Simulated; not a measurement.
## Stress against strain in AlN

```
CELL_PARAMETERS angstrom
3.11100 0.00000 0.00000
-1.55550 2.69421 0.00000
0.00000 0.00000 4.97800
ATOMIC_POSITIONS crystal
Al 0.33333 0.66667 0.00000
Al 0.66667 0.33333 0.50000
N 0.33333 0.66667 0.38500
N 0.66667 0.33333 0.88500
```

Atoms are numbered in the order listed.

The conventional cell has a = 3.111 Å, b = 3.111 Å, c = 4.978 Å, α = 90.00°, β = 90.00°, γ = 120.00°. Al (atom 1) is surrounded by 4 N at 1.89 to 1.92 Å. Around N (atom 3) lie 4 Al at 1.89 to 1.92 Å.

The cell is COD entry 9008860, as deposited and not checked against the literature; nothing was relaxed.

Level of theory: DFT, PBE, all-electron LAPW, scalar-relativistic.

The runs use a Γ-centred 11×11×6 k mesh, Fermi–Dirac smearing of 0.02 eV, basis error target 1 meV/atom, no spin polarisation.

The strain is applied along the Cartesian axes of the cell as listed (the other components stay zero). Fractional coordinates are held (clamped ions).

σ is the change of stress from the unstrained cell, whose pressure is 3.95 GPa (positive in compression); in σ tension is positive, so slopes are stress–strain coefficients at that pressure.

Only quantities that a quadratic follows smoothly over the whole series are listed; rougher ones are left out.

```tsv
εxx = εyy	σzz (GPa)	σxx (GPa)
-0.0300	-4.68	-20.36
-0.0100	-1.45	-6.11
0.0000	0.00	0.00
0.0100	1.36	5.51
0.0200	2.62	10.46
0.0300	3.81	14.90
```

**Question.** Fit the series and read off the stiffness at zero strain.

**Answer.** Least-squares fits y = p0 + p1 x + p2 x² to the rows give σzz (GPa): p1 = 141, p2 = -490; σxx (GPa): p1 = 587, p2 = -3000. So C13 + C23 = 141 GPa and C11 + C12 = 587 GPa, for these axes.

**Question.** One run, at εxx = εyy = -0.0200, is withheld. Predict its row.

**Answer.** The fits give -3.02, -12.95; the run gave -3.01, -12.88.

Time and hardware: 7 timed runs behind this (inputs of 4 atoms) took 26 to 48 s of wall time each (median 31 s), on one thread of Arm Neoverse V1 or Intel Xeon Platinum 8488C (Sapphire Rapids), where recorded. Launch command of the longest: `dft run input.yaml --threads 1 --pin off --max-ram 4096MiB --backend cpu --events-out ev --progress --plain --runs-dir out`. Some hosts were shared, so the times are rough. The program was a development build.
